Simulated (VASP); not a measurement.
MnO:

```
Mn O
1.0
     0.00000    2.22200    2.22200
     2.22200    0.00000    2.22200
     4.44400    4.44400    0.00000
Mn O
2 2
Cartesian
  0.0000 0.0000 0.0000
  2.2220 2.2220 0.0000
  2.2220 2.2220 2.2220
  4.4440 4.4440 2.2220
```

Program: VASP 6.6.1. Alike in all runs: task single point; level LDA; potentials or basis VASP PAW LDA potentials, release 64 (Mn_pv, O); cell as given; k mesh 8 × 8 × 8; cutoff (eV) 520; smearing fermi-dirac 0.05 eV.

Question: Order these runs on this cell by their pressure, lowest first.
A. spin off
B. spin collinear, ferromagnetic start
C. spin non-collinear, random start

Answer: A (-46.4 GPa), B (-16.4 GPa), C (-14.2 GPa).

Caveats: the pressure on the cell as given is tens of GPa (some runs).

Time and hardware: 3 timed runs behind this (LDA single point; inputs of 4 atoms) took 47 s to 53 min of wall time each, on one MPI rank of Intel Xeon Platinum 8488C (Sapphire Rapids). The hosts were shared with other jobs.
